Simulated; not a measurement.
# RbCl: short molecular dynamics of a 16-atom cell, part 2 of 2

Aim: follow the atoms of RbCl (Pm-3m) in time, from their lattice sites. Runs: PBE, 40 steps of 2 fs at constant energy, with velocities drawn for 600 K; PBEsol, 30 steps of 1.5 fs under a Langevin thermostat and barostat at 1700 K. The cell is a 2×2×2 supercell of the structure relaxed with r2SCAN.

Plane waves. The steps go on from the part before.

### 8 Frames from the trajectory

Positions (Å) and forces (eV/Å):

```xyz
16
Lattice="7.871 0.000 0.000 0.000 7.871 0.000 0.000 0.000 7.871" Properties=species:S:1:pos:R:3:forces:R:3 pbc="T T T" time_fs=7.5 T=1283 dE=0.0583
Rb   -0.039    0.006   -0.006    0.050   -0.015    0.019
Cl    1.939    2.043    1.912    0.078   -0.143    0.116
Rb   -0.038    0.033    3.967    0.078   -0.019   -0.054
Cl    1.971    2.009    5.927   -0.007   -0.083   -0.074
Rb    0.035    3.911    0.007   -0.006    0.060   -0.002
Cl    1.972    5.878    1.932   -0.019    0.096    0.030
Rb   -0.014    3.965    3.960    0.057    0.009   -0.058
Cl    2.019    5.911    5.830   -0.106    0.039    0.061
Rb    3.905   -0.046    0.001   -0.019    0.064    0.008
Cl    5.969    1.957    1.992   -0.099   -0.011   -0.011
Rb    3.951   -0.010    3.943   -0.049    0.023   -0.049
Cl    5.900    2.041    5.897    0.018   -0.154    0.018
Rb    3.978    3.922   -0.003   -0.055   -0.015    0.048
Cl    5.890    5.902    1.884    0.028    0.019    0.151
Rb    3.969    3.928    3.978   -0.072    0.004   -0.105
Cl    5.843    5.864    5.938    0.122    0.126   -0.097
16
Lattice="7.875 0.000 0.000 0.000 7.875 0.000 0.000 0.000 7.875" Properties=species:S:1:pos:R:3:forces:R:3 pbc="T T T" time_fs=15.0 T=1259 dE=0.2019
Rb   -0.058    0.020   -0.014    0.070   -0.029    0.049
Cl    1.908    2.110    1.883    0.183   -0.292    0.201
Rb   -0.064    0.055    4.010    0.144   -0.018   -0.109
Cl    1.975    2.061    5.948    0.004   -0.184   -0.131
Rb    0.073    3.880    0.009   -0.059    0.154   -0.019
Cl    1.969    5.840    1.914   -0.015    0.199    0.032
Rb   -0.027    3.991    3.972    0.105    0.014   -0.095
Cl    2.077    5.911    5.766   -0.205    0.094    0.131
Rb    3.870   -0.090    0.007   -0.031    0.122    0.012
Cl    6.038    1.970    2.004   -0.195   -0.029   -0.004
Rb    3.986   -0.030    3.969   -0.082    0.071   -0.107
Cl    5.909    2.091    5.892    0.029   -0.267    0.030
Rb    4.014    3.913   -0.004   -0.095   -0.039    0.093
Cl    5.882    5.932    1.795    0.053    0.011    0.302
Rb    3.998    3.942    4.012   -0.123   -0.032   -0.202
Cl    5.815    5.841    5.970    0.218    0.224   -0.184
16
Lattice="7.884 0.000 0.000 0.000 7.884 0.000 0.000 0.000 7.884" Properties=species:S:1:pos:R:3:forces:R:3 pbc="T T T" time_fs=22.5 T=1202 dE=0.4225
Rb   -0.058    0.044   -0.018    0.063   -0.034    0.071
Cl    1.867    2.168    1.845    0.316   -0.447    0.294
Rb   -0.090    0.081    4.052    0.199   -0.013   -0.144
Cl    1.987    2.133    5.948    0.014   -0.286   -0.168
Rb    0.112    3.874    0.002   -0.147    0.245   -0.064
Cl    1.969    5.793    1.889    0.003    0.308    0.049
Rb   -0.043    4.020    3.974    0.155    0.022   -0.117
Cl    2.149    5.930    5.718   -0.337    0.130    0.181
Rb    3.836   -0.138    0.014   -0.030    0.192    0.013
Cl    6.108    1.979    2.011   -0.295   -0.031    0.010
Rb    4.018   -0.046    3.995   -0.082    0.127   -0.160
Cl    5.927    2.144    5.891    0.043   -0.364    0.036
Rb    4.056    3.920   -0.004   -0.139   -0.097    0.134
Cl    5.889    5.963    1.725    0.073    0.009    0.436
Rb    4.024    3.958    4.043   -0.156   -0.067   -0.288
Cl    5.795    5.838    6.010    0.321    0.307   -0.282
16
Lattice="7.896 0.000 0.000 0.000 7.896 0.000 0.000 0.000 7.896" Properties=species:S:1:pos:R:3:forces:R:3 pbc="T T T" time_fs=30.0 T=1123 dE=0.7080
Rb   -0.059    0.063   -0.026    0.055   -0.032    0.089
Cl    1.827    2.218    1.795    0.470   -0.608    0.425
Rb   -0.112    0.120    4.092    0.248   -0.014   -0.161
Cl    1.989    2.210    5.964    0.043   -0.377   -0.235
Rb    0.133    3.873   -0.002   -0.249    0.352   -0.123
Cl    1.972    5.750    1.872    0.017    0.409    0.070
Rb   -0.071    4.068    3.986    0.229    0.020   -0.149
Cl    2.227    5.951    5.689   -0.473    0.155    0.210
Rb    3.798   -0.176    0.018   -0.026    0.261    0.014
Cl    6.174    1.966    2.023   -0.392    0.017    0.015
Rb    4.039   -0.049    4.009   -0.059    0.165   -0.198
Cl    5.953    2.202    5.887    0.045   -0.454    0.061
Rb    4.105    3.953    0.005   -0.207   -0.194    0.154
Cl    5.893    6.012    1.669    0.104   -0.014    0.559
Rb    4.061    3.969    4.069   -0.212   -0.080   -0.352
Cl    5.789    5.844    6.046    0.408    0.393   -0.379
16
Lattice="7.907 0.000 0.000 0.000 7.907 0.000 0.000 0.000 7.907" Properties=species:S:1:pos:R:3:forces:R:3 pbc="T T T" time_fs=37.5 T=1218 dE=1.0389
Rb   -0.057    0.075   -0.038    0.051   -0.033    0.106
Cl    1.799    2.250    1.748    0.657   -0.782    0.561
Rb   -0.134    0.167    4.130    0.300   -0.030   -0.165
Cl    1.955    2.303    5.981    0.110   -0.483   -0.325
Rb    0.153    3.872    0.006   -0.391    0.501   -0.188
Cl    1.984    5.704    1.889    0.047    0.505    0.059
Rb   -0.113    4.117    3.989    0.307    0.033   -0.159
Cl    2.305    5.987    5.682   -0.609    0.152    0.219
Rb    3.768   -0.206    0.018   -0.008    0.306    0.055
Cl    6.255    1.961    2.030   -0.519    0.047    0.013
Rb    4.056   -0.039    4.015   -0.034    0.177   -0.240
Cl    5.949    2.260    5.873    0.080   -0.561    0.123
Rb    4.153    3.990    0.013   -0.286   -0.284    0.181
Cl    5.918    6.040    1.637    0.102    0.004    0.632
Rb    4.085    3.962    4.093   -0.302   -0.026   -0.415
Cl    5.783    5.855    6.074    0.497    0.473   -0.458
16
Lattice="7.909 0.000 0.000 0.000 7.909 0.000 0.000 0.000 7.909" Properties=species:S:1:pos:R:3:forces:R:3 pbc="T T T" time_fs=45.0 T=909 dE=1.3696
Rb   -0.044    0.089   -0.051    0.015   -0.037    0.133
Cl    1.782    2.254    1.710    0.783   -0.898    0.635
Rb   -0.141    0.213    4.163    0.331   -0.052   -0.177
Cl    1.928    2.387    5.966    0.151   -0.581   -0.362
Rb    0.161    3.868    0.012   -0.478    0.615   -0.209
Cl    2.003    5.668    1.913    0.058    0.547    0.029
Rb   -0.142    4.152    3.986    0.348    0.041   -0.176
Cl    2.370    6.000    5.658   -0.769    0.191    0.277
Rb    3.728   -0.240    0.019    0.044    0.359    0.105
Cl    6.297    1.944    2.041   -0.588    0.084   -0.004
Rb    4.058   -0.023    4.013    0.008    0.202   -0.287
Cl    5.942    2.295    5.861    0.131   -0.657    0.194
Rb    4.213    4.034    0.026   -0.424   -0.449    0.249
Cl    5.947    6.053    1.612    0.114    0.049    0.697
Rb    4.100    3.967    4.140   -0.357   -0.018   -0.547
Cl    5.766    5.845    6.102    0.633    0.603   -0.556
```

### 9 Summary of results

The summary covers parts 1 to 2. Changes of volume or cell count from the first structure of part 1.

| quantity | value |
| --- | --- |
| run 1: length | 40 steps of 2 fs |
| run 1: temperature, first and last step | 600 and 189 K |
| run 1: temperature, second half | mean 222 K, from 177 to 341 K |
| run 1: potential energy, second half | +46 meV/atom from this run's first step |
| run 1: largest change of the total energy | 0.02 meV/atom |
| run 1: mean square displacement, second half | Cl 0.068, Rb 0.048 Å² |
| run 2: length | 30 steps of 1.5 fs |
| run 2: temperature, first and last step | 1594 and 909 K |
| run 2: temperature, second half | mean 1108 K, from 909 to 1218 K |
| run 2: potential energy, second half | +55 meV/atom from this run's first step |
| run 2: largest change of the conserved energy | 0.02 meV/atom |
| run 2: volume, first and last step | 30.41 and 30.92 Å³/atom |
| run 2: mean square displacement, second half | Cl 0.088, Rb 0.034 Å² |

Run 1: The temperature starts at 600 K and averages 222 K in the second half, where it ranges from 177 to 341 K. The total energy strays from its start by at most 0.02 meV/atom, under 0.1 % of the mean kinetic energy, so a step of 2 fs is short enough over this time. The farthest move is 0.53 Å, against a mean nearest distance of 3.4 Å at the start: no atom has changed site so far. Run 2: Against a set 1700 K the second half averages 1108 K with a spread of 89 K (in equilibrium 16 atoms would scatter by about 347 K, over a far longer run); 55 meV/atom has gone into potential energy, and a thermostat that acts over some 100 fs has not made it up in 45 fs. The conserved energy strays from its start by at most 0.02 meV/atom, under 0.1 % of the mean kinetic energy, so a step of 1.5 fs is short enough over this time. No atom gets farther than 0.47 Å from its start, with the drift of the whole removed, against a typical distance of 3.4 Å between sites at the start. The volume changes by +1.7 % from first to last step. 80 fs on 16 atoms is far too short and small for converged averages.

Wall-clock times with 16 atoms in the input: PBE dynamics run, 3.2 min; PBEsol dynamics run, 3.5 min. They ran on 4 threads of Arm Neoverse N1. Launch command: `dft run input.yaml --threads 4 --pin off --max-ram 3686MiB --backend cpu --events-out ev --progress --plain --runs-dir out`. Each time covers all that its run computed. The hosts were shared, so the times are rough. The program was a development build.
